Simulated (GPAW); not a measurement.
# HfN (Fm-3m) in GPAW: further runs

One crystal, HfN, is run at these levels: RPBE, PBE+D3(BJ); tasks: single point, relaxation of cell and atoms.

Everything below comes from runs of GPAW 26.7.0. Logs are shortened: lines on timing, memory, paths and dates and some standing lists are left out, and cuts for length are marked. The log counts tension as positive stress, the text compression.

### 1 The crystal as given

It takes space group Fm-3m (No. 225, cubic). Conventional cell: a = 4.512 Å, b = 4.512 Å, c = 4.512 Å, α = 90.00°, β = 90.00°, γ = 90.00°. Around Hf (site symmetry m-3m) lie 6 N at 2.26 Å. N (site symmetry m-3m) has 6 Hf at 2.26 Å as nearest neighbours.

### 2 Single point, RPBE

run.py

```python
from ase.dft.bandgap import bandgap
from ase.io import read, write
from ase.units import GPa
from gpaw import GPAW, PW

atoms = read('POSCAR')

calc = GPAW(mode=PW(800),
            xc='RPBE',
            kpts={'size': (10, 10, 10), 'gamma': True},
            occupations={'name': 'methfessel-paxton', 'order': 0, 'width': 0.05},
            nbands=19,
            convergence={'density': 1e-05, 'energy': 1e-05},
            maxiter=150,
            txt='gpaw.txt')
atoms.calc = calc
energy = atoms.get_potential_energy()
forces = atoms.get_forces()
stress = atoms.get_stress()
calc.write('gs.gpw')
write('result.traj', atoms)
print(f'Energy: {energy:.6f} eV')
print('Forces (eV/A):')
print(forces.round(4))
print('Stress (GPa):', (stress / GPa).round(3))
print('Fermi level:', round(calc.get_fermi_level(), 4), 'eV')
print(f'Gap: {bandgap(calc)[0]:.4f} eV, direct: {bandgap(calc, direct=True)[0]:.4f} eV')
```

POSCAR

```
HfN
1.0
    0.0000000000      2.2560000000      2.2560000000
    2.2560000000      0.0000000000      2.2560000000
    2.2560000000      2.2560000000      0.0000000000
Hf N
1 1
Direct
    0.0000000000      0.0000000000      0.0000000000
    0.5000000000      0.5000000000      0.5000000000
```

Potentials or basis: the program's PAW data sets (release 1.2.1) made for this functional, pw.

Command:

```sh
$ OMP_NUM_THREADS=1 python run.py
```

gpaw.txt:

```text
__  _  _
 | _ |_)|_||  |
 |__||  | ||/\| - 26.7.0

Input parameters:
  mode=PW(ecut=800.0),
  convergence={'density': 1e-05, 'energy': 1e-05},
  kpts=MonkhorstPack(size=(10, 10, 10), gamma=True),
  maxiter=150,
  nbands=19,
  occupations=Occupations(name='methfessel-paxton', order=0, width=0.05),
  xc=XC(name='RPBE')

Diagonalizing LCAO Hamiltonian
Converting LCAO to pw mode

              N

       Hf

Atoms  # Å, Bohr magnetons
|   | symbol |        x |        y |        z |    initial magnetic moments |
|---|--------|----------|----------|----------|-----------------------------|
| 0 |     Hf | 0.000000 | 0.000000 | 0.000000 | ( 0.0000,  0.0000,  0.0000) |
| 1 |      N | 2.256000 | 2.256000 | 2.256000 | ( 0.0000,  0.0000,  0.0000) |

Unit cell  # Å
| periodic |        x |        y |        z |  lengths |    angles |
|----------|----------|----------|----------|----------|-----------|
|      yes | 0.000000 | 2.256000 | 2.256000 | 3.190466 | 60.000000 |
|      yes | 2.256000 | 0.000000 | 2.256000 | 3.190466 | 60.000000 |
|      yes | 2.256000 | 2.256000 | 0.000000 | 3.190466 | 60.000000 |

Number of symmetries: 48
Symmetry operations  # r_c * U_cc + t_c -> r_c
|    | kind |            matrix            |
|----|------|------------------------------|
|  0 |  σ   |  1, 0, 0,  1, 0,-1,  1,-1, 0 |
|  1 |  C2  |  1, 0, 0,  1,-1, 0,  1, 0,-1 |
|  2 |  E   |  1, 0, 0,  0, 1, 0,  0, 0, 1 |
|  3 |  σ   |  1, 0, 0,  0, 0, 1,  0, 1, 0 |
|  4 |  C4  |  1, 0,-1,  1, 0, 0,  1,-1, 0 |
|  5 |  S6  |  1, 0,-1,  1,-1, 0,  1, 0, 0 |
|  6 |  σ   |  1, 0,-1,  0, 1,-1,  0, 0,-1 |
|  7 |  C3  |  1, 0,-1,  0, 0,-1,  0, 1,-1 |
|  8 |  S6  |  1,-1, 0,  1, 0, 0,  1, 0,-1 |
|  9 |  C4  |  1,-1, 0,  1, 0,-1,  1, 0, 0 |
| 10 |  C3  |  1,-1, 0,  0,-1, 1,  0,-1, 0 |
| 11 |  σ   |  1,-1, 0,  0,-1, 0,  0,-1, 1 |
| 12 |  σ   |  0, 1, 0,  1, 0, 0,  0, 0, 1 |
| 13 |  C4  |  0, 1, 0,  0, 1,-1, -1, 1, 0 |
| 14 |  C3  |  0, 1, 0,  0, 0, 1,  1, 0, 0 |
| 15 |  S6  |  0, 1, 0, -1, 1, 0,  0, 1,-1 |
| 16 |  C2  |  0, 1,-1,  1, 0,-1,  0, 0,-1 |
| 17 |  σ   |  0, 1,-1,  0, 1, 0, -1, 1, 0 |
| 18 |  S4  |  0, 1,-1,  0, 0,-1,  1, 0,-1 |
| 19 |  C4  |  0, 1,-1, -1, 1, 0,  0, 1, 0 |
| 20 |  C3  |  0, 0, 1,  1, 0, 0,  0, 1, 0 |
| 21 |  σ   |  0, 0, 1,  0, 1, 0,  1, 0, 0 |
| 22 |  S6  |  0, 0, 1,  0,-1, 1, -1, 0, 1 |
| 23 |  C4  |  0, 0, 1, -1, 0, 1,  0,-1, 1 |
| 24 |  S4  |  0, 0,-1,  1, 0,-1,  0, 1,-1 |
| 25 |  C3  |  0, 0,-1,  0, 1,-1,  1, 0,-1 |
| 26 |  C2  |  0, 0,-1,  0,-1, 0, -1, 0, 0 |
| 27 |  S6  |  0, 0,-1, -1, 0, 0,  0,-1, 0 |
| 28 |  S4  |  0,-1, 1,  1,-1, 0,  0,-1, 0 |
| 29 |  C4  |  0,-1, 1,  0, 0, 1, -1, 0, 1 |
| 30 |  C2  |  0,-1, 1,  0,-1, 0,  1,-1, 0 |
| 31 |  σ   |  0,-1, 1, -1, 0, 1,  0, 0, 1 |
| 32 |  C3  |  0,-1, 0,  1,-1, 0,  0,-1, 1 |
| 33 |  S6  |  0,-1, 0,  0, 0,-1, -1, 0, 0 |
| 34 |  S4  |  0,-1, 0,  0,-1, 1,  1,-1, 0 |
| 35 |  C2  |  0,-1, 0, -1, 0, 0,  0, 0,-1 |
| 36 |  C2  | -1, 1, 0,  0, 1, 0,  0, 1,-1 |
| 37 |  S6  | -1, 1, 0,  0, 1,-1,  0, 1, 0 |
| 38 |  S4  | -1, 1, 0, -1, 0, 1, -1, 0, 0 |
| 39 |  C3  | -1, 1, 0, -1, 0, 0, -1, 0, 1 |
| 40 |  S6  | -1, 0, 1,  0, 0, 1,  0,-1, 1 |
| 41 |  C2  | -1, 0, 1,  0,-1, 1,  0, 0, 1 |
| 42 |  C3  | -1, 0, 1, -1, 1, 0, -1, 0, 0 |
| 43 |  S4  | -1, 0, 1, -1, 0, 0, -1, 1, 0 |
| 44 |  C2  | -1, 0, 0,  0, 0,-1,  0,-1, 0 |
| 45 |  i   | -1, 0, 0,  0,-1, 0,  0, 0,-1 |
| 46 |  σ   | -1, 0, 0, -1, 1, 0, -1, 0, 1 |
| 47 |  C2  | -1, 0, 0, -1, 0, 1, -1, 1, 0 |

BZ-sampling:
  Number of BZ points: 1000
  Number of IBZ points: 47

  Monkhorst-Pack size: [10, 10, 10]
  Monkhorst-Pack shift: [0.05, 0.05, 0.05]

K-points  # in reciprocal-cell coordinates
|     |                                coordinates |     weight |
|-----|--------------------------------------------|------------|
|   0 | (  0.00000000,   0.00000000,   0.00000000) | 0.00100000 |
|   1 | (  0.10000000,   0.10000000,   0.00000000) | 0.00600000 |
|   2 | (  0.10000000,   0.10000000,   0.10000000) | 0.00800000 |
|   3 | (  0.20000000,   0.10000000,   0.10000000) | 0.01200000 |
|   4 | (  0.20000000,   0.20000000,   0.00000000) | 0.00600000 |
|   5 | (  0.20000000,   0.20000000,   0.10000000) | 0.02400000 |
|   6 | (  0.20000000,   0.20000000,   0.20000000) | 0.00800000 |
|   7 | (  0.30000000,   0.20000000,   0.10000000) | 0.02400000 |
|   8 | (  0.30000000,   0.20000000,   0.20000000) | 0.02400000 |
|   9 | (  0.30000000,   0.30000000,   0.00000000) | 0.00600000 |
| ... |                                            |            |
|  46 | (  0.50000000,   0.50000000,   0.50000000) | 0.00400000 |

Plane wave coefficients: 1243
Cutoff: 800.0 eV

Spin-components: 1 (collinear spins)
Bands:           19
Projectors:      11
Spin-degeneracy: 2
Datatype:        complex128

Parallelization:
  kpt:    1
  domain: 1
  band:   1

Density:
  Valence electrons: 17.0
  Components: 1
  Grid points: [21 21 21]
  Charge: 0.0  # |e|

Potential:
  Grid points: [21 21 21]

species:
  Hf:
    name:    Hafnium
    Z:       72.0
    valence: 12
    core:    60
    charge:  0.0  # [|e|]
    compensation charges:
      type: gauss
      rc: 0.41  # [Å]
      lmax: 2
    cutoffs:
      filter: 2.36  # [Å]
      core: 4.02  # [Å]
    projectors
    | kind |    occ | energy [eV] | rcut [Å] |
    |------|--------|-------------|----------|
    |   5s |  2.000 |     -66.835 |    1.397 |
    |   6s |  2.000 |      -5.043 |    1.397 |
    |   5p |  6.000 |     -35.601 |    1.307 |
    |   6p |  0.000 |      -1.407 |    1.307 |
    |   5d |  2.000 |      -2.651 |    1.334 |
    |    d |        |      24.560 |    1.334 |

    Using partial waves for Hf as LCAO basis

  N:
    name:    Nitrogen
    Z:       7.0
    valence: 5
    core:    2
    charge:  0.0  # [|e|]
    compensation charges:
      type: gauss
      rc: 0.18  # [Å]
      lmax: 2
    cutoffs:
      filter: 1.11  # [Å]
      core: 0.96  # [Å]
    projectors
    | kind |    occ | energy [eV] | rcut [Å] |
    |------|--------|-------------|----------|
    |   2s |  2.000 |     -18.658 |    0.603 |
    |   2p |  3.000 |      -7.050 |    0.529 |
    |    s |        |       8.553 |    0.603 |
    |    p |        |      20.161 |    0.529 |
    |    d |        |       0.000 |    0.577 |

    Using partial waves for N as LCAO basis

Reference energy: -411382.576439  # eV

eigensolver:
  PPCG
  Converge bands: occupied
  niter=2

density mixing:
  MSR1-Mixer
  Pratt-step length: 0.05
  Maximum mixing coefficient: 0.75
  Old densities: 10
  SVD Regularization: 0.005
  Good broyden scale: 1.0
  Trust region scale: 1.0
  Backstep threshold: 4.0
  History deletion threshold: 6.0
  Fourier metric: weight=20.0, sigma=0.015

occupation numbers:
  Methfessel-Paxton:
    width: 0.0500  # eV
    order: 0

poisson solver:
  ecut: 6400.0  # eV

xc functional:
  name: RPBE with 2 nearest neighbor stencil

convergence criteria:
- Maximum integral of absolute [dens]ity change: 1e-05 electrons / valence electron
- Maximum [total energy] change in last 3 cyles: 1e-05 eV / valence electron
- Maximum integral of absolute [eigenst]ate change: 4e-08 eV^2 / valence electron
maximum number of iterations: 150

SCF iterations
|iter     | |      energy | eigst |  dens |
|---------|-|-------------|-------|-------|
|iter:   1| |  -20.090568 | +0.03 |       |
|iter:   2| |  -19.544635 | -2.41 | -0.90 |
|iter:   3| |  -18.269686 | -1.47 | -0.96 |
|iter:   4| |  -18.278714 | -3.01 | -1.61 |
|iter:   5| |  -18.289179 | -3.20 | -1.82 |
|iter:   6| |  -18.289025 | -5.23 | -2.92 |
|iter:   7| |  -18.289033c| -6.34 | -3.49 |
|iter:   8| |  -18.289034c| -7.14 | -4.02 |
|iter:   9| |  -18.289034c| -8.35c| -5.05c|

Converged in 9 steps
Energy contributions relative to reference atoms: (reference = -411382.576439)

Energy contributions:
  Kinetic:          25.591910
  Coulomb:         -25.262173
  Zero:             -0.237094
  External:          0.000000
  Xc:              -18.381128
  Entropy:          -0.001098
  Spinorbit:         0.000000
  ----------------------------
  Free energy:     -18.289583
  Extrapolated:    -18.289034

dipole moment: (-16.294791, -16.294791, -16.294791)  # |e|*Ang

Fermi level: 14.142
Eigenvalues  # (at kpt = [0.000, 0.000, 0.000])
| band index |      eig [eV] | occ [0-2] |
|------------|---------------|-----------|
|          0 |       -48.547 |     2.000 |
|        ... |               |           |
|          3 |       -17.134 |     2.000 |
|          4 |        -3.501 |     2.000 |
|          5 |        11.058 |     2.000 |
|          6 |        11.058 |     2.000 |
|          7 |        11.058 |     2.000 |
|          8 |        13.756 |     2.000 |
[... 8 lines left out ...]
|         17 |        38.568 |     0.000 |
|         18 |        40.549 |     0.000 |

No gap
No difference between direct/indirect transitions

Forces  # eV/Ang
|       x |        y |        z |
|---------|----------|----------|
| 0.00000 | -0.00000 | -0.00000 |  # Hf   0
| 0.00000 | -0.00000 | -0.00000 |  # N    1

Stress tensor  # eV/Ang^3
|         x |         y |         z |
|-----------|-----------|-----------|
| -0.074790 |  0.000000 | -0.000000 |
|  0.000000 | -0.074790 | -0.000000 |
| -0.000000 | -0.000000 | -0.074790 |

# Writing to gs.gpw (mode='')
```

Run time: 24 s. Hardware: 1 thread of Arm Neoverse V1, shared host; peak memory 0.16 GiB.

Results:

- Free energy: -18.2896 eV
- Pressure: 12.0 GPa
- Band gap on the k mesh: none (metal or under the smearing width)

Levels at points of the mesh, in eV from the Fermi level:
```csv
k point,band 5,band 6,band 7,band 8,band 9,band 10,band 11,band 12,band 13,band 14
"(0.00, 0.00, 0.00)",-17.64,-3.08,-3.08,-3.08,-0.39,-0.39,-0.39,1.79,1.94,1.94
"(0.50, 0.50, 0.00)",-16.58,-5.53,-3.87,-3.77,-3.77,4.07,5.49,5.49,5.58,8.11
"(0.50, 0.50, 0.50)",-14.96,-8.96,-6.26,-6.26,3.25,3.68,3.68,4.38,8.80,8.80
```

### 3 Relaxation of cell and atoms, PBE+D3(BJ), target pressure -2 GPa, at which the enthalpy is minimised

run.py

```python
from ase.calculators.mixing import SumCalculator
from ase.filters import FrechetCellFilter
from ase.io import read, write
from ase.optimize import BFGS
from ase.units import GPa
from dftd3.ase import DFTD3
from gpaw import GPAW, PW

atoms = read('HfN.xyz')

calc = GPAW(mode=PW(800),
            xc='PBE',
            kpts={'size': (10, 10, 10), 'gamma': True},
            occupations={'name': 'fermi-dirac', 'width': 0.05},
            nbands=19,
            convergence={'density': 1e-05, 'forces': 0.0001},
            maxiter=150,
            txt='gpaw.txt')
atoms.calc = SumCalculator([calc, DFTD3(method='pbe', damping='d3bj')])
opt = BFGS(FrechetCellFilter(atoms, scalar_pressure=-2 * GPa), trajectory='relax.traj', logfile='-')
done = opt.run(fmax=0.02, steps=40)
calc.write('gs.gpw')
write('result.traj', atoms)
print('Converged:', done)
print('Cell:', atoms.cell.cellpar().round(4))
print('Volume:', round(atoms.get_volume(), 4))
print(atoms.get_scaled_positions().round(5))
```

HfN.xyz

```xyz
2
Lattice="0.0000000000 2.2560000000 2.2560000000 2.2560000000 0.0000000000 2.2560000000 2.2560000000 2.2560000000 0.0000000000" Properties=species:S:1:pos:R:3 pbc="T T T"
Hf     0.0000000000      0.0000000000      0.0000000000
N      2.2560000000      2.2560000000      2.2560000000
```

Potentials or basis: GPAW PAW data sets (gpaw-data 1.2.1), pw.

Command:

```sh
$ OMP_NUM_THREADS=1 python run.py
```

It took 61 s on 1 thread of Arm Neoverse V1, shared host; peak memory 0.22 GiB.

Results (log left out):

```yaml
Free_energy: -20.0729 eV
Relaxed_volume: 11.61 Å³/atom
Relaxed_cell: a = 3.202 Å, b = 3.202 Å, c = 3.202 Å, α = 60.00°, β = 60.00°, γ = 60.00°
Space_group_after_relaxing_to_0.05_Å: Fm-3m (No. 225)
Energy_change_on_relaxing_the_enthalpy_is_what_falls: -0.1 meV/atom
Ionic_steps: 3
Pressure_after_relaxing: -2.0 GPa
Band_gap_on_the_k_mesh: none (metal or under the smearing width)
Dispersion_energy_per_atom: -0.383 eV
```

The path:
```tsv
step	energy change (eV)	largest force (eV/Å)	pressure (GPa)	volume (Å³)
1	0.0000	0.0000	1.06	22.96
2	-0.0006	0.0000	-0.28	23.07
3	-0.0001	0.0000	-1.98	23.21
```

Final structure:
```yaml
crystal:
  lattice:
    - [0.00000, 2.26412, 2.26412]
    - [2.26412, 0.00000, 2.26412]
    - [2.26412, 2.26412, 0.00000]
  atoms:
    - { symbol: Hf, position: [0.00000, 0.00000, 0.00000] }
    - { symbol: N, position: [0.50000, 0.50000, 0.50000] }
```

Levels at points of the mesh, in eV from the Fermi level:
| k point | band 7 | band 8 | band 9 | band 10 | band 11 | band 12 |
| --- | --- | --- | --- | --- | --- | --- |
| (0.00, 0.00, 0.00) | -3.05 | -3.05 | -0.39 | -0.39 | -0.39 | 1.72 |
| (0.50, 0.50, 0.00) | -3.82 | -3.74 | -3.74 | 4.00 | 5.40 | 5.40 |
| (0.50, 0.50, 0.50) | -6.20 | -6.20 | 3.19 | 3.61 | 3.61 | 4.36 |

Caveat: the real-space grid changes only in steps as the cell moves; pairwise dispersion overbinds metals, which lowers pressure and volume. Zero-point motion and thermal expansion aren't in these numbers.
